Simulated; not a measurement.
A plane-wave DFT run (scalar-relativistic PAW potentials unless the input names others): input and command.

```yaml
crystal:
  lattice:
    - [-4.393529, 4.393529, 3.735838]
    - [4.393529, -4.393529, 3.735838]
    - [4.393529, 4.393529, -3.735838]
  atoms:
    - { symbol: K, position: [0.5, 0.0, 0.5] }
    - { symbol: K, position: [0.0, 0.5, 0.5] }
    - { symbol: Sn, position: [0.0, 0.0, 0.0] }
    - { symbol: Hg, position: [0.5, 0.5, 0.0] }
    - { symbol: Te, position: [0.586807, 0.937555, 0.0] }
    - { symbol: Te, position: [0.937555, 0.586807, 0.0] }
    - { symbol: Te, position: [0.062445, 0.062445, 0.649252] }
    - { symbol: Te, position: [0.413193, 0.413193, 0.350748] }
basis:
  ecutwfc: 420
kpoints:
  mp_grid: { grid: [6, 6, 6], shift: [0.5, 0.5, 0.5] }
hamiltonian:
  xc: pbe
scf:
  occupations: { method: methfessel_paxton, width: 0.15 }
  n_extra_bands: 4
output:
  forces: true
  eigenvalues: true
  stress: true
relax:
  adjacent_minimum: "off"
  f_tol: 0.005
  max_steps: 80
  cell: { stress_tol: 0.05 }
```

```bash
dft run input.yaml --threads 4 --pin off --max-ram 9216MiB --backend cpu --events-out ev --progress --plain --runs-dir out
```

Abridged log:
```
Basis set: ecut = 420 eV, 5601 PW (Γ), exchange–correlation on 100×100×100 points (8 copies of the dense FFT grid, shifted against one another)
Bands: 62, of which v1, the nominal top of the filled ones, is band 58 counted from 1 (57 counted from 0)
Symmetry: 8 space group operations
k-points: 28 of 216 (time reversal used)
SCF iter   1: F=—  HF=-50837.593401 eV  |F-HF|=—  |Δ(HF+E_count)|=         —  Δρ=7.96e-4  dr2=1.68e-3  ethr=1.77e-3  ⟨swp⟩=6.1  Hψ=6850  notcnv=0
SCF iter   2: F=—  HF=-50837.596332 eV  |F-HF|=—  |Δ(HF+E_count)|=   2.93e-3  S|Δr|=    0.00e0  Δρ=4.79e-4  dr2=5.72e-4  ethr=1.45e-6  ⟨swp⟩=3.6  Hψ=4484  notcnv=0
SCF iter   3: F=—  HF=-50837.597042 eV  |F-HF|=—  |Δ(HF+E_count)|=   7.10e-4  S|Δr|=    0.00e0  Δρ=1.28e-4  dr2=5.39e-5  ethr=4.93e-7  ⟨swp⟩=2.0  Hψ=2632  notcnv=0
SCF iter   4: F=—  HF=-50837.596991 eV  |F-HF|=—  |Δ(HF+E_count)|=   5.08e-5  S|Δr|=    0.00e0  Δρ=4.91e-5  dr2=1.01e-5  ethr=4.65e-8  ⟨swp⟩=2.0  Hψ=2632  notcnv=0
SCF iter   5: F=—  HF=-50837.596996 eV  |F-HF|=—  |Δ(HF+E_count)|=   4.62e-6  S|Δr|=    0.00e0  Δρ=1.78e-5  dr2=1.36e-6  ethr=8.70e-9  ⟨swp⟩=2.0  Hψ=2324  notcnv=0
SCF iter   6: F=-50837.596996 eV  HF=-50837.596996 eV  |F-HF|=3.10e-8  |Δ(HF+E_count)|=   3.89e-7  S|Δr|=    0.00e0  Δρ=3.63e-6  dr2=4.45e-8  ethr=8.62e-11  ⟨swp⟩=5.8  Hψ=9377  notcnv=0
SCF 1 converged in 6 iterations: F = -50837.596996 eV  dr2 = 4.45e-8
relax step   1: F+E_penalty+E_count = -50837.59699642 eV  Δ(F+E_penalty+E_count) = +0.000e0 eV  max|allowed force component| = 1.281e-2 eV/Å  Δτ_max = 0.0000 Å  P = +0.023 GPa  Ω = 288.453 Å³  (6 SCF iters, dr2 threshold 1.00e-7 eV, accepted)
Crystal: 8 atoms, lattice volume = 288.935 Å³
Initial density: handed on by an earlier stage of this run
Initial wavefunctions: those handed on with the density
SCF iter   1: F=—  HF=-50837.597256 eV  |F-HF|=—  |Δ(HF+E_count)|=         —  Δρ=1.42e-4  dr2=8.36e-5  ethr=6.83e-8  ⟨swp⟩=3.0  Hψ=8937  notcnv=0
SCF iter   2: F=—  HF=-50837.597248 eV  |F-HF|=—  |Δ(HF+E_count)|=   7.51e-6  S|Δr|=    0.00e0  Δρ=7.52e-5  dr2=2.58e-5  ethr=6.83e-8  ⟨swp⟩=2.0  Hψ=2000  notcnv=0
SCF iter   3: F=—  HF=-50837.597242 eV  |F-HF|=—  |Δ(HF+E_count)|=   6.43e-6  S|Δr|=    0.00e0  Δρ=1.41e-5  dr2=1.42e-6  ethr=2.22e-8  ⟨swp⟩=2.0  Hψ=2289  notcnv=0
SCF iter   4: F=—  HF=-50837.597159 eV  |F-HF|=—  |Δ(HF+E_count)|=   8.34e-5  S|Δr|=    0.00e0  Δρ=5.56e-6  dr2=1.81e-7  ethr=1.22e-9  ⟨swp⟩=3.0  Hψ=3364  notcnv=0
SCF iter   5: F=-50837.597159 eV  HF=-50837.597159 eV  |F-HF|=2.07e-9  |Δ(HF+E_count)|=   1.94e-8  S|Δr|=    0.00e0  Δρ=1.32e-6  dr2=6.95e-9  ethr=8.85e-12  ⟨swp⟩=4.7  Hψ=8491  notcnv=0
SCF 2 converged in 5 iterations: F = -50837.597159 eV  dr2 = 6.95e-9
relax step   2: F+E_penalty+E_count = -50837.59715858 eV  Δ(F+E_penalty+E_count) = -1.622e-4 eV  max|allowed force component| = 2.064e-3 eV/Å  Δτ_max = 0.0043 Å  P = +0.034 GPa  Ω = 288.935 Å³  energy of the carried Pulay correction = -6.217e-5 eV  (5 SCF iters, dr2 threshold 1.03e-8 eV, accepted)
Initial wavefunctions: pseudopotential atomic-orbital guess (no wavefunctions were taken with the density)
SCF iter   1: F=—  HF=-50837.597010 eV  |F-HF|=—  |Δ(HF+E_count)|=         —  Δρ=5.97e-5  dr2=2.25e-7  ethr=2.98e-7  ⟨swp⟩=4.0  Hψ=11887  notcnv=0
SCF iter   2: F=—  HF=-50837.597151 eV  |F-HF|=—  |Δ(HF+E_count)|=   1.42e-4  S|Δr|=    0.00e0  Δρ=3.01e-5  dr2=5.87e-8  ethr=1.94e-10  ⟨swp⟩=3.0  Hψ=4032  notcnv=0
SCF iter   3: F=—  HF=-50837.597226 eV  |F-HF|=—  |Δ(HF+E_count)|=   7.41e-5  S|Δr|=    0.00e0  Δρ=1.50e-6  dr2=2.77e-9  ethr=5.06e-11  ⟨swp⟩=2.0  Hψ=2492  notcnv=0
SCF iter   4: F=—  HF=-50837.597226 eV  |F-HF|=—  |Δ(HF+E_count)|=   1.46e-7  S|Δr|=    0.00e0  Δρ=2.50e-7  dr2=4.12e-10  ethr=2.39e-12  ⟨swp⟩=2.0  Hψ=2612  notcnv=0
SCF iter   5: F=-50837.597226 eV  HF=-50837.597226 eV  |F-HF|=8.73e-11  |Δ(HF+E_count)|=  4.00e-10  S|Δr|=    0.00e0  Δρ=9.79e-8  dr2=5.70e-11  ethr=1.00e-12  ⟨swp⟩=6.3  Hψ=7514  notcnv=0
SCF 3 converged in 5 iterations: F = -50837.597226 eV  dr2 = 5.70e-11
SCF converged after 5 iterations
Stability not checked: this state was not tested for a lower state beside it, because cold or Methfessel-Paxton smearing, or corrected tetrahedra, fill the levels in a way that the test cannot read (fill_not_monotonic; see scf.lower_state_search)
Free energy (F): -50837.597226 eV
Harris-Foulkes:  -50837.597226 eV  (|F-HF|=8.73e-11)
Internal energy: -50837.597314 eV  (E = F + TS)
E sigma→0 (E₀):  -50837.597248 eV
Entropy (-TS):   0.000088 eV (0.011 meV/atom)
Fermi energy:    6.505359 eV
Step filling:    the computed levels leave a gap of 0.7368 eV = 4.9 smearing widths at the electron count; against every level under it full and every level over it empty, smearing changes F+E_penalty+E_count by +6.69e-3 meV and its σ→0 estimate by -0.015 meV
--- Forces (eV/Å), atoms counted from 1 ---
  atom   1  K      0.00000000     0.00000000     0.00000000
  atom   2  K      0.00000000     0.00000000     0.00000000
  atom   3  Sn     0.00000000     0.00000000     0.00000000
  atom   4  Hg     0.00000000     0.00000000     0.00000000
  atom   5  Te     0.00205905    -0.00205905    -0.00135178
  atom   6  Te    -0.00205905     0.00205905    -0.00135178
  atom   7  Te    -0.00205905    -0.00205905     0.00135178
  atom   8  Te     0.00205905     0.00205905     0.00135178
--- Stress (GPa, compression-positive) ---
        0.036577       0.000000       0.000000
        0.000000       0.036577       0.000000
        0.000000       0.000000       0.028288
  P = ⅓ Tr σ = 0.0338 GPa (0.338 kbar)
--- Relaxed structure (2 steps of the walk, 2 accepted, 1 SCFs on fresh bases) ---
  F+E_penalty+E_count = -50837.59722573 eV   max|allowed force component| = 2.059e-3 eV/Å   (the final SCF, on the basis selected at the relaxed cell)
  cell:  # Å, volume = 288.9350 Å³
    - [-4.39714647, 4.39714647, 3.73592618]
    - [4.39714647, -4.39714647, 3.73592618]
    - [4.39714647, 4.39714647, -3.73592618]
  atoms:
    - { symbol: K, position: [0.5, 0.0, 0.5] }
    - { symbol: K, position: [0.0, 0.5, 0.5] }
    - { symbol: Sn, position: [0.0, 0.0, 0.0] }
    - { symbol: Hg, position: [0.5, 0.5, 0.0] }
    - { symbol: Te, position: [0.58744790, 0.93767511, 0.0] }
    - { symbol: Te, position: [0.93767511, 0.58744790, 0.0] }
    - { symbol: Te, position: [0.06232488, 0.06232488, 0.64977278] }
    - { symbol: Te, position: [0.41255209, 0.41255209, 0.35022721] }
```

Apart from outputs, the input differs from a reference run on usual settings in scf.occupations.method: "gaussian" → "methfessel_paxton"; scf.occupations.width: 0.02 → 0.15; scf.n_extra_bands: not typed → 4; kpoints.mp_grid.shift: not typed → [0.5, 0.5, 0.5]. The reference, at the same start, ended its own course with a relaxed volume of 36.12 Å³/atom, pressure 0.03 GPa, largest force 0.003 eV/Å, gap on the mesh 0.50 eV. This run converged in 16 SCF iterations over all its steps (reference: 16) with an energy at zero smearing 0.02 meV/atom below the reference's, a relaxed volume of 36.12 Å³/atom, pressure 0.03 GPa, largest force 0.003 eV/Å, gap on the mesh 0.74 eV.

Cost: of two timed runs behind this (inputs of 8 atoms), the shorter took 30 s of wall time and the longer 36 s, on 4 threads (processor not recorded). For example: PBE cell relaxation, 36 s. The program was a development build.
